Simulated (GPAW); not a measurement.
Input of a GPAW 26.7.0 run:

File run.py:

```python
from ase import Atoms
from ase.dft.bandgap import bandgap
from ase.io import write
from ase.units import GPa
from gpaw import GPAW, PW, setup_paths

setup_paths.insert(0, '.')

atoms = Atoms(['Pt', 'Te', 'Se'],
              cell=[[3.9076674072, 0.0, 0.0],
                    [-1.9538337036, 3.3841392442, 0.0],
                    [0.0, 0.0, 5.34241448]],
              scaled_positions=[[0.3333333333, 0.6666666667, 0.99248566],
                                [0.0, 0.0, 0.25261467],
                                [0.6666666667, 0.3333333333, 0.75489867]],
              pbc=True)

calc = GPAW(mode=PW(450),
            xc='PBEsol',
            kpts={'size': (6, 6, 4), 'gamma': True},
            occupations={'name': 'fermi-dirac', 'width': 0.05},
            nbands=26,
            maxiter=120,
            txt='gpaw.txt')
atoms.calc = calc
energy = atoms.get_potential_energy()
forces = atoms.get_forces()
stress = atoms.get_stress()
calc.write('gs.gpw')
write('result.traj', atoms)
print(f'Energy: {energy:.6f} eV')
print('Forces (eV/A):')
print(forces.round(4))
print('Stress (GPa):', (stress / GPa).round(3))
print('Fermi level:', round(calc.get_fermi_level(), 4), 'eV')
print(f'Gap: {bandgap(calc)[0]:.4f} eV, direct: {bandgap(calc, direct=True)[0]:.4f} eV')
```

Potentials or basis: PAW data sets generated in the run's folder for this functional, pw.

Run with:

```console
$ gpaw-setup -f PBEsol Pt Se Te
$ OMP_NUM_THREADS=1 python run.py
```

Problem. What does it give for the band gap on the k mesh?

Solution. None (metal or under the smearing width).

Problem. Predict the largest force.

Solution. 0.049 eV/Å.

Problem. Predict the pressure.

Solution. -3.1 GPa.

Stress tensor (GPa, compression positive):
```
-2.73  0.00  0.00
 0.00 -2.73  0.00
 0.00  0.00 -3.72
```

Caveat: the cutoff is short for stress and forces, so pressures can be off by a GPa or more. The run has no spin-orbit coupling, so splittings on Pt, Te are missing.

Cost: a run of the PBEsol single point behind this (3 atoms in its input) needed 25 s (wall time) on one thread of Arm Neoverse V1. The host was shared with other jobs.
